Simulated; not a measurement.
The calculation used DFT PBE, scalar-relativistic, plane waves, PAW. Settings: cutoff 420 eV, Γ-centred meshes spaced at most about 0.3 Å⁻¹ (2π included), Gaussian smearing. No spin polarisation.

Temperature and zero-point effects are left out.

Compare these two cells of SiC, each relaxed at this level.

1.

```cif
data_structure
_symmetry_space_group_name_H-M 'P6_3mc'
_symmetry_Int_Tables_number 186
_cell_length_a 3.0941
_cell_length_b 3.0941
_cell_length_c 10.1293
_cell_angle_alpha 90.000
_cell_angle_beta 90.000
_cell_angle_gamma 120.000
_cell_volume 83.98
loop_
_atom_site_label
_atom_site_type_symbol
_atom_site_symmetry_multiplicity
_atom_site_Wyckoff_symbol
_atom_site_fract_x
_atom_site_fract_y
_atom_site_fract_z
_atom_site_occupancy
Si1 Si 2 b 0.66667 0.33333 0.93784 1
Si2 Si 2 a 0.00000 0.00000 0.68790 1
C1 C 2 b 0.66667 0.33333 0.74981 1
C2 C 2 a 0.00000 0.00000 0.50045 1
```

2.

```cif
data_structure
_symmetry_space_group_name_H-M 'F-43m'
_symmetry_Int_Tables_number 216
_cell_length_a 4.3797
_cell_length_b 4.3797
_cell_length_c 4.3797
_cell_angle_alpha 90.000
_cell_angle_beta 90.000
_cell_angle_gamma 90.000
_cell_volume 84.01
loop_
_atom_site_label
_atom_site_type_symbol
_atom_site_symmetry_multiplicity
_atom_site_Wyckoff_symbol
_atom_site_fract_x
_atom_site_fract_y
_atom_site_fract_z
_atom_site_occupancy
Si1 Si 4 a 0.00000 0.00000 0.00000 1
C1 C 4 d 0.25000 0.25000 0.75000 1
```

Question: Which form is favoured at zero pressure, and by what margin per atom?

Answer: They are level within the accuracy (under 1 meV/atom apart). Cell 1 has space group P6_3mc (No. 186), 10.5 Å³/atom and a gap of 2.22 eV on its mesh; cell 2 has the zinc blende type, space group F-43m (No. 216), 10.5 Å³/atom and a gap of 1.37 eV. In cell 1, around Si on its first site lie 4 C at 1.90 Å; Si on its second site is surrounded by 4 C at 1.89–1.90 Å; around C on its first site lie 4 Si at 1.89–1.90 Å; 1 more site not described. In cell 2, around Si lie 4 C at 1.90 Å; C has 4 Si at 1.90 Å. Origin: cell 1, reached from a Materials Project cell; cell 2, reached from a cell as deposited in COD, among other starts. Shaken at random and relaxed again, cell 2 came back. Checks on cell 2: no imaginary mode at Γ (other wave vectors untested).

Kohn–Sham gaps at this level usually fall short of measured ones.

The near-degeneracy reflects how little the two structures differ locally. Both are fully tetrahedral sp³ networks with practically the same Si–C bond lengths and the same volume per atom. They differ only in how the Si–C bilayers are stacked: purely cubic in cell 2, alternating cubic and hexagonal in cell 1, which is the 4H polytype. Stacking leaves the nearest and next-nearest shells essentially intact, so only weak, longer-range interactions separate the energies, in keeping with the rich polytypism of SiC.

The gap is far more sensitive, at 2.22 eV in cell 1 against 1.37 eV in cell 2, and the order matches the known one. The likely reason is the conduction-band edge: in the cubic form this state extends along open channels of the lattice, which hexagonal stacking interrupts, confining the state and raising its energy. The valence edge, mainly C 2p, should respond much less.

The energies therefore support no preference between the two forms, and which polytype actually grows is often decided by surface kinetics rather than bulk energy.
